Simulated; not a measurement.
## Perturbing Be₄Si₂H₂O₉

Base: a COD entry, ions relaxed with PBE at fixed cell.

```yaml
crystal:
  lattice:
    - [4.35675, -7.63400, 0.00000]
    - [4.35675, 7.63400, 0.00000]
    - [0.00000, 0.00000, 4.56830]
  atoms:
    - { symbol: Be, position: [0.11807, 0.22500, 0.15570] }
    - { symbol: Be, position: [0.88193, 0.77500, 0.65570] }
    - { symbol: Be, position: [0.77500, 0.88193, 0.15570] }
    - { symbol: Be, position: [0.22500, 0.11807, 0.65570] }
    - { symbol: Be, position: [0.10612, 0.54790, 0.15046] }
    - { symbol: Be, position: [0.89388, 0.45210, 0.65046] }
    - { symbol: Be, position: [0.45210, 0.89388, 0.15046] }
    - { symbol: Be, position: [0.54790, 0.10612, 0.65046] }
    - { symbol: Si, position: [0.21167, 0.43897, 0.65195] }
    - { symbol: Si, position: [0.78833, 0.56103, 0.15195] }
    - { symbol: Si, position: [0.56103, 0.78833, 0.65195] }
    - { symbol: Si, position: [0.43897, 0.21167, 0.15195] }
    - { symbol: H, position: [0.80164, 0.19836, 0.43176] }
    - { symbol: H, position: [0.19836, 0.80164, 0.93176] }
    - { symbol: H, position: [0.13494, 0.86506, 0.44399] }
    - { symbol: H, position: [0.86506, 0.13494, 0.94399] }
    - { symbol: O, position: [0.16776, 0.41611, 0.00285] }
    - { symbol: O, position: [0.83224, 0.58389, 0.50285] }
    - { symbol: O, position: [0.58389, 0.83224, 0.00285] }
    - { symbol: O, position: [0.41611, 0.16776, 0.50285] }
    - { symbol: O, position: [0.16335, 0.24897, 0.50638] }
    - { symbol: O, position: [0.83665, 0.75103, 0.00638] }
    - { symbol: O, position: [0.75103, 0.83665, 0.50638] }
    - { symbol: O, position: [0.24897, 0.16335, 0.00638] }
    - { symbol: O, position: [0.08524, 0.50489, 0.50116] }
    - { symbol: O, position: [0.91476, 0.49511, 0.00116] }
    - { symbol: O, position: [0.49511, 0.91476, 0.50116] }
    - { symbol: O, position: [0.50489, 0.08524, 0.00116] }
    - { symbol: O, position: [0.41822, 0.58178, 0.58608] }
    - { symbol: O, position: [0.58178, 0.41822, 0.08608] }
    - { symbol: O, position: [0.24174, 0.75826, 0.08899] }
    - { symbol: O, position: [0.75826, 0.24174, 0.58899] }
    - { symbol: O, position: [0.90859, 0.09141, 0.10019] }
    - { symbol: O, position: [0.09141, 0.90859, 0.60019] }
```

Sites (sets of like atoms) are named by element and the number of their first atom in this list.

All values are calculated (DFT, PBE, plane waves and PAW, scalar-relativistic, 420 eV cutoff, Γ-centred 3×3×5 k-points, Fermi–Dirac smearing 0.02 eV), not measured.

Task: Variant: atom 1 (Be) moved by 0.15 Å along (0.000, 0.150, 0.000) Å. What happens to the gradients (10²¹ V/m²)?

Result: 

```tsv
site	atoms	V_zz base	η base	V_zz variant	η variant
Be1	1	-0.20	0.52	0.42	0.57
Si9	9	0.45	0.45	0.52	0.90
Si12	12	0.45	0.45	0.57	0.99
H13	13	3.87	0.08	3.89	0.08
H16	16	3.96	0.08	3.95	0.09
O17	17	-6.46	0.69	-6.19	0.85
O20	20	-6.46	0.69	-6.39	0.68
O21	21	-6.27	0.80	-6.35	0.68
O24	24	-6.27	0.80	-6.17	0.87
O25	25	-6.13	0.75	-6.08	0.74
O28	28	-6.13	0.75	-6.13	0.73
O29	29	8.82	0.25	8.80	0.26
O33	33	11.66	0.57	11.48	0.61
O34	34	11.66	0.57	11.71	0.57
```

The largest change of V_zz along a kept axis is on O17, from -6.46 to -6.19. The whole tensor moves most on O33, by 0.75 along its most changed direction. In per cent, |V_zz| changes by 0 on H, -4 to +1 on O (all sites that start above 0.5). Where |V_zz| stays above 0.1 and the axes keep their order, η moves most on Si12, from 0.45 to 0.99. On Be1 the largest principal value lies along another axis in the second run, so the two V_zz can't be compared directly. The table leaves out 20 of the 34 sites, with |V_zz| up to 11.45; their tensors move by 0.10 at most along any direction. The statements above cover all sites. The number of symmetry-distinct sites goes from 11 to 34.

For the variant: The atoms aren't relaxed after the move (largest force 2.1 eV/Å).

Of two timed runs behind this (inputs of 34 atoms), the shorter took 88 s of wall time and the longer 2.7 min, on one thread of Intel Xeon Platinum 8488C (Sapphire Rapids). Launch command: `dft run input.yaml --threads 1 --pin off --max-ram 3072MiB --backend cpu --events-out ev --progress --plain --runs-dir out`. The hosts were shared, and the program was a development build.
